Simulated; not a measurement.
The system is Ta2H.

```
Ta H
1.0
     1.72050   -2.37147    0.00000
     1.72050    2.37147    0.00000
     0.00000    0.00000    4.75857
Ta H
2 1
Cartesian
  0.8602 -1.1857 3.4996
  0.8602 1.1857 1.2590
  0.0000 0.0000 0.0000
```

The cell comes from a database or a generator and needn't be the stable form of this composition.

```yaml
Program: an electronic-structure code
Task: single point
Functional: PBE
Potentials_or_basis: built-in PAW
Cutoff: "420 eV (not typed: the program's choice for these potentials)"
k_mesh: 10 × 10 × 6
Occupations: fermi-dirac, width 0.05 eV
Spin: no spin polarisation
```

On this cell: pressure 2.2 GPa; largest force 0.018 eV/Å; band gap on the k mesh none (metal or under the smearing width).

The same run follows on a disturbed copy (atoms moved at random, drawn with an rms of 0.05 Å):

```
Ta H
1.0
     1.72050   -2.37147    0.00000
     1.72050    2.37147    0.00000
     0.00000    0.00000    4.75857
Ta H
2 1
Direct
  0.50439 0.99568 0.74278
  0.96697 0.47752 0.26538
  0.99550 0.98936 0.99842
```

Question: What changes?

Answer: The energy (extrapolated to zero smearing) moves by +15.5 meV/atom; pressure 2.4 GPa; largest force 0.866 eV/Å; band gap on the k mesh none (metal or under the smearing width).

Forces in eV/Å, atoms in the order of the input:
```
Ta  -0.732  0.244 -0.393
Ta   0.699 -0.207  0.177
H    0.033 -0.037  0.216
```

Stress tensor (GPa, compression positive):
```
 1.02 -0.45 -0.46
-0.45  2.64 -0.12
-0.46 -0.12  3.60
```

Timing: of two timed runs behind this (PBE single point; inputs of 3 atoms), the shorter needed 3 s of wall time and the longer 6.9 s, on 2 threads of Intel Xeon at 2.7 GHz. Launch command: `dft run input.yaml --threads 2 --pin off --max-ram 5120MiB --backend cpu --events-out ev --progress --plain --runs-dir out`. The hosts were shared with other jobs. The program was a development build.
